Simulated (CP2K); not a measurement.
Input of a CP2K 2026.2 run:

Contents of nbc_scf.inp:

```
&GLOBAL
  PROJECT nbc_scf
  RUN_TYPE ENERGY_FORCE
  PRINT_LEVEL LOW
&END GLOBAL
&FORCE_EVAL
  METHOD QS
  STRESS_TENSOR ANALYTICAL
  &DFT
    BASIS_SET_FILE_NAME BASIS_MOLOPT_UZH
    POTENTIAL_FILE_NAME POTENTIAL_UZH
    &MGRID
      CUTOFF 675
      REL_CUTOFF 60
      NGRIDS 5
    &END MGRID
    &QS
      METHOD GPW
      EPS_DEFAULT 1.0E-9
    &END QS
    &KPOINTS
      SCHEME MONKHORST-PACK 10 10 10
      GAMMA_CENTERED T
      SYMMETRY T
      SYMMETRY_BACKEND SPGLIB
    &END KPOINTS
    &SCF
      SCF_GUESS ATOMIC
      EPS_SCF 1.0E-6
      MAX_SCF 100
      ADDED_MOS 13
      CHOLESKY OFF
      EPS_EIGVAL 1.0E-7
      &DIAGONALIZATION ON
        ALGORITHM STANDARD
      &END DIAGONALIZATION
      &MIXING ON
        METHOD BROYDEN_MIXING
        ALPHA 0.4
        BETA 1.5
        NBUFFER 8
      &END MIXING
      &SMEAR ON
        METHOD FERMI_DIRAC
        ELECTRONIC_TEMPERATURE [K] 580.226
      &END SMEAR
    &END SCF
    &XC
      &XC_FUNCTIONAL
        &GGA_X_PW91
        &END GGA_X_PW91
        &GGA_C_PW91
        &END GGA_C_PW91
      &END XC_FUNCTIONAL
    &END XC
    &PRINT
      &KPOINTS ON
      &END KPOINTS
      &MULLIKEN ON
      &END MULLIKEN
      &MO ON
        ENERGIES T
        OCCUPATION_NUMBERS T
        &EACH
          QS_SCF 0
        &END EACH
        ADD_LAST NUMERIC
      &END MO
      &LOWDIN ON
      &END LOWDIN
      &HIRSHFELD ON
        SHAPE_FUNCTION DENSITY
      &END HIRSHFELD
      &E_DENSITY_CUBE ON
        STRIDE 1
      &END E_DENSITY_CUBE
      &V_HARTREE_CUBE ON
        STRIDE 1
      &END V_HARTREE_CUBE
      &ELF_CUBE ON
        STRIDE 1
      &END ELF_CUBE
    &END PRINT
  &END DFT
  &SUBSYS
    &CELL
      ABC 3.1601309158 3.1601309158 3.1601309158
      ALPHA_BETA_GAMMA 59.9999999991 59.9999999998 60.0000000003
      PERIODIC XYZ
    &END CELL
    &COORD
      SCALED
      Nb  0.0000000000 0.0000000000 0.0000000000
      C   0.5000000000 0.5000000000 0.5000000000
    &END COORD
    &KIND Nb
      BASIS_SET TZVP-MOLOPT-PBE-GTH-q13
      POTENTIAL GTH-PBE-q13
    &END KIND
    &KIND C
      BASIS_SET TZVP-MOLOPT-PBE-GTH-q4
      POTENTIAL GTH-PBE-q4
    &END KIND
    &PRINT
      &ATOMIC_COORDINATES ON
      &END ATOMIC_COORDINATES
      &CELL ON
      &END CELL
    &END PRINT
  &END SUBSYS
  &PRINT
    &FORCES ON
    &END FORCES
    &STRESS_TENSOR ON
    &END STRESS_TENSOR
  &END PRINT
&END FORCE_EVAL
```

Potentials or basis: POTENTIAL_UZH Nb GTH-PBE-q13, C GTH-PBE-q4; TZVP-MOLOPT-PBE-GTH basis.

Command:

```bash
$ OMP_NUM_THREADS=1 cp2k.psmp -i nbc_scf.inp -o nbc_scf.out
```

Estimate the Mulliken charges.

Nb +0.27; C -0.27 e.

Predict the band gap on the k mesh.

none (metal or under the smearing width).

What does it give for the pressure?

6.5 GPa.

What does it give for the Hirshfeld charges?

Nb +0.40; C -0.40 e.

Caveat: the potentials were made for another functional, which shifts forces and pressure; the basis of atomic orbitals isn't converged, which shifts pressures, moduli and gaps.

Time and hardware: the PW91 single point behind this (2 atoms in its input) took 78 s of wall time on one thread of Intel Xeon 6975P-C (Granite Rapids). The host was shared with other jobs, which can slow a run.
